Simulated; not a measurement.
**Run, VRu**

Input file of the program:

```yaml
crystal:
  lattice:
    - [2.997611, 0.0, 0.0]
    - [0.0, 5.995222, 0.0]
    - [0.0, 0.0, 3.129262]
  atoms:
    - { symbol: Ru, position: [0.0, 0.0, 0.0], spin: 2, spin_axis: [1.0, 0.0, 0.0] }
    - { symbol: Ru, position: [0.0, 0.5, 0.0], spin: 2, spin_axis: [1.0, 0.0, 0.0] }
    - { symbol: V, position: [0.5, 0.25, 0.5], spin: 2, spin_axis: [1.0, 0.0, 0.0] }
    - { symbol: V, position: [0.5, 0.75, 0.5], spin: 2, spin_axis: [1.0, 0.0, 0.0] }
kpoints:
  mp_grid: { grid: [6, 3, 6], shift: [0, 0, 0] }
  band_path:
    path:
      - [0.0, 0.0, 0.0]
      - [0.0, 1.0, 0.0]
      - [0.5, 1.0, 0.0]
      - [0.0, 0.0, 0.0]
      - [0.0, 0.0, 0.5]
      - [0.0, 1.0, 0.5]
      - [0.5, 1.0, 0.5]
      - [0.0, 0.0, 0.5]
      - [0.0, 1.0, 0.0]
      - [0.0, 1.0, 0.5]
      - [0.5, 1.0, 0.0]
    npoints: 6
magnetization:
  noncollinear: true
  spin_orbit: true
scf:
  occupations: { method: gaussian, width: 0.0153 }
  lower_state_search: "off"
  max_iter: 200
hamiltonian:
  pseudopotentials: { kind: paw_fr }
  xc: lda
basis:
  ecutwfc: 420
  fft_grid_basis: typed
output:
  forces: true
  stress: true
  eigenvalues: true
  bader: true
  populations: true
  elf: true
  write_potential: true
  volumetric_format: npy
  dos:
    e_range: [-12, 8]
    de: 0.05
    projected: { site_lists: { Ru: [Ru], V: [V] } }
    method: { smearing: { sigma: 0.1, scheme: gaussian } }
checkpoint:
  read: saved_state
```

The run starts from an earlier solution of this cell. No atom carries over 0.3 μB, and the net moment is 0.31 μB a cell; the state need not be the lowest.

Output (shortened):

```
Warning: output.stress: scf.convergence.dr2_threshold = 1e-7 eV (the SCF's general default) is looser than the 4e-10 eV advised for a printed stress (1e-10 eV for each atom of the cell: 4).
Pseudopotentials: kind: paw_fr
Pseudopotential: Ru, paw_fr, valence charge 16, recommended cutoff 420 eV (normal), Ru.paw#standard-fr
Pseudopotential: V, paw_fr, valence charge 13, recommended cutoff 420 eV (normal), V.paw#standard-fr
Functional definition: SPW92
  exchange = slater_x
  correlation = pw_c
Crystal: 4 atoms, lattice volume = 56.237 Å³
Basis set: ecut = 420 eV, 1105 PW (Γ)
Bands: 70, of which v1, the nominal top of the filled ones, is band 58 counted from 1 (57 counted from 0)
Symmetry: 8 space group operations + 8 with time reversal
Magnetic group: BNS 47.252 (UNI 350), of the structure as read, at distance tolerance 3.8e-5 Å
k-points: 32 of 108 (time reversal used)
Initial density: read from a saved state, or passed on in memory by an earlier SCF of this step, an earlier step, the calling program or the single point that the run made first
Starting moments: Σ|m| = 8 μB on 4 of 4 sites; this step starts from the density that it was given
Functional: x = slater, c = lda
Magnetization: |M| = 0.3111 μB,  M = (+0.3111,  0.0000,  0.0000) μB
Absolute magnetization: 0.3532 μB (∫|m|, with the PAW one-centre terms)
  site 0: m = (-0.0065,  0.0000,  0.0000) μB, |m| = 0.0065 μB  (R = 1.09 Å)
  site 1: m = (-0.0065, +0.0000,  0.0000) μB, |m| = 0.0065 μB  (R = 1.09 Å)
  site 2: m = (+0.1457,  0.0000,  0.0000) μB, |m| = 0.1457 μB  (R = 1.09 Å)
  site 3: m = (+0.1457, +0.0000,  0.0000) μB, |m| = 0.1457 μB  (R = 1.09 Å)
Free energy (F): -17241.1722 eV
Harris-Foulkes:  -17241.1722 eV  (|F-HF|=7.28e-12)
Internal energy: -17241.1720 eV  (E = F + TS)
E sigma→0 (E₀):  -17241.1721 eV
Entropy (-TS):   -0.0001 eV (-0.032 meV/atom)
Fermi energy:    19.4032 eV
--- Per-component energies (eV) ---
  E_band       = -480.2705
  E_kinetic    = 1693.9482
  E_local      = -4495.9595  (includes V_loc(G=0)·N_el)
  E_nonlocal   = 611.4157
  E_hartree    = 1678.9943
  E_xc         = -635.9328
  E_vxc        = -805.1873  (∫ρ·V_xc dr)
  E_paw        = -8805.8426  (= ΣΔE_a)
  E_vpaw       = -842.4764  (= ΣTr[D̂ρ^β])
  E_aug_tail   =  0.0000  (compensation charges beyond the density's cutoff)
  E_ewald      = -7289.6388
  E_core_change = 1.8434  (= ΣΔE_core)
  E_smearing   = -0.0001  (= −TS)
--- Forces (eV/Å), atoms counted from 1 ---
  atom   1  Ru     0.0000     0.0000     0.0000
  atom   2  Ru     0.0000     0.0000     0.0000
  atom   3  V      0.0000     0.0000     0.0000
  atom   4  V      0.0000     0.0000     0.0000
--- Stress (GPa, compression-positive) ---
      -21.7176       0.0000       0.0000
        0.0000     -21.7128       0.0000
        0.0000       0.0000     -22.0886
  P = ⅓ Tr σ = -21.8396 GPa (-218.396 kbar)
--- Löwdin populations: 4 sites ---
  site symbol       q [e]
     0     Ru     16.1245
     1     Ru     16.1245
     2      V     12.6265
     3      V     12.6265
  spilling = 0.0086 (of n_electrons = 58.0000)
--- Bader charges: 4 sites ---
  site symbol  charge [e]  shift [e]  m_x [muB]  m_y [muB]  m_z [muB]
     0     Ru     -0.9348     0.0040     0.0021     0.0000     0.0000
     1     Ru     -0.9346     0.0040     0.0021     0.0000     0.0000
     2      V      0.9347     0.0040     0.1535     0.0000     0.0000
     3      V      0.9347     0.0040     0.1535     0.0000     0.0000
```

Origin: a database entry at a rescaled volume. Caveats: the SCF threshold is loose for a stress; the k mesh is coarse if the cell is a metal; atoms or cell far from equilibrium.

Run time: the run behind this (4 atoms in its input) took 80 s of wall time on 2 threads (processor not recorded). The program was a development build.
